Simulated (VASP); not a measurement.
A calculation with VASP 6.6.1 of SiRu (ASE script, structure from a POSCAR):

Contents of run.py:

```python
from ase.calculators.vasp import Vasp
from ase.dft.bandgap import bandgap
from ase.io import read

atoms = read('POSCAR')
calc = Vasp(
    directory='calc',
    xc='lda',
    pp='LDA',
    setups='minimal',
    prec='Accurate',
    encut=500,
    ediff=1e-06,
    ismear=0,
    sigma=0.02,
    lreal=False,
    lasph=True,
    nelm=60,
    algo='Normal',
    isif=2,
    lwave=False,
    lcharg=True,
    lelf=True,
    lvhar=True,
    kpts=[9, 9, 9],
    gamma=True,
    nbands=13,
)
atoms.calc = calc

print('energy (eV):', atoms.get_potential_energy())
print('free energy (eV):', atoms.get_potential_energy(force_consistent=True))
print('forces (eV/A):')
print(atoms.get_forces())
print('stress (eV/A^3, Voigt):', atoms.get_stress())
print('Fermi level (eV):', calc.get_fermi_level())
gap, top, bottom = bandgap(calc)
print('band gap (eV):', gap, 'from (spin, k, band)', top, 'to', bottom)
```

File POSCAR:

```
SiRu
1.0
    2.9161240700      0.0000000000      0.0000000000
    0.0000000000      2.9161240700      0.0000000000
    0.0000000000      0.0000000000      2.9161240700
Ru Si
1 1
Direct
    0.0000000000      0.0000000000      0.0000000000
    0.5000000000      0.5000000000      0.5000000000
```

Potentials or basis: VASP PAW LDA potentials, release 64 (Ru, Si).

Command:

```sh
$ python run.py
```

The cell comes from a database or a generator and needn't be the stable form of this composition.

Problem. Write the same calculation in another form: native input, structure from a POSCAR.

Solution. As run:

File INCAR:

```
SYSTEM = SiRu
PREC = Accurate
ENCUT = 500
EDIFF = 1E-7
ISMEAR = 0
SIGMA = 0.02
LREAL = .False.
LASPH = .True.
NELM = 60
ALGO = Fast
ISIF = 2
LWAVE = .False.
LCHARG = .False.
GGA = CA
```

File KPOINTS:

```
regular mesh
0
Gamma
  9 9 9
  0 0 0
```

File POSCAR:

```
SiRu
1.0
    2.9161240700      0.0000000000      0.0000000000
    0.0000000000      2.9161240700      0.0000000000
    0.0000000000      0.0000000000      2.9161240700
Ru Si
1 1
Direct
    0.0000000000      0.0000000000      0.0000000000
    0.5000000000      0.5000000000      0.5000000000
```

Potentials or basis: VASP PAW LDA potentials, release 64 (Ru, Si).

Run with:

```console
$ cat potpaw_LDA.64/Ru/POTCAR potpaw_LDA.64/Si/POTCAR > POTCAR
$ mpirun -np 1 vasp_std > vasp.out
```

Both were run:

|  | ASE script, structure from a POSCAR | native input, structure from a POSCAR |
| --- | --- | --- |
| Pressure | -5.0 GPa | -5.1 GPa |
| Band gap on the k mesh | none (metal or under the smearing width) | none (metal or under the smearing width) |

Keys that steer only the numerical path or the files written may differ.

Timing: of two timed runs behind this (LDA single point; inputs of 2 atoms), the shorter took 5.7 s of wall time and the longer 9.9 s, on one MPI rank of Intel Xeon Platinum 8488C (Sapphire Rapids). The hosts were shared with other jobs, which can slow a run.
